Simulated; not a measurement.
## Random displacements in ZrS2

The calculation used an electronic-structure code, DFT PBEsol+D3(BJ), scalar-relativistic, plane waves, PAW. The runs took a 420 eV cutoff, a Γ-centred 6×6×8 mesh and Gaussian smearing (0.03 eV). No spin polarisation. Energies are free energies at this smearing, counted from the undisturbed cell; pressure is positive in compression.

Zero of the scan (relaxed at this level):

```
CELL_PARAMETERS angstrom
-5.36754 -3.09895 0.00000
-5.36754 3.09895 0.00000
-3.57836 0.00000 -5.53623
ATOMIC_POSITIONS crystal
Zr 0.66667 0.66667 0.00000
Zr 0.33333 0.33333 0.00000
Zr 0.00000 0.00000 0.00000
S 0.42163 0.08830 0.73511
S 0.08830 0.75496 0.73511
S 0.75496 0.42163 0.73511
S 0.57837 0.91170 0.26489
S 0.24504 0.57837 0.26489
S 0.91170 0.24504 0.26489
```

The atoms are displaced (Å, in the unstrained cell):

| atom | ux | uy | uz |
| --- | --- | --- | --- |
| Zr1 | 0.034 | -0.055 | 0.247 |
| Zr2 | -0.268 | 0.352 | -0.375 |
| Zr3 | 0.064 | 0.346 | -0.226 |
| S4 | -0.297 | -0.113 | -0.324 |
| S5 | -0.033 | 0.190 | 0.181 |
| S6 | 0.638 | -0.474 | 0.574 |
| S7 | -0.656 | 0.184 | -0.245 |
| S8 | -0.133 | -0.099 | 0.094 |
| S9 | 0.650 | -0.330 | 0.074 |

Strain (Voigt, engineering shear): (-0.0511, -0.1152, 0.0805, 0.0020, 0.0204, -0.0058).

Q: What are the energy change, the stress and the forces?

A: ΔE = 2137.2 meV/atom; stress (xx, yy, zz, yz, xz, xy; compression positive) (51.43, 26.75, 39.50, -8.64, 17.97, -7.08) GPa.
```csv
atom,Fx (eV/Å),Fy,Fz
Zr1,0.67,-4.85,-2.46
Zr2,9.66,-2.95,6.62
Zr3,13.89,-9.16,27.61
S4,-0.12,6.21,3.52
S5,-0.54,-1.36,-0.23
S6,-1.89,1.02,-1.68
S7,8.97,2.96,-7.13
S8,-7.79,2.94,-6.48
S9,-22.85,5.19,-19.77
```

Cost: 1 run of about 1.8 core-minutes, on Arm Neoverse V1 (shared hosts).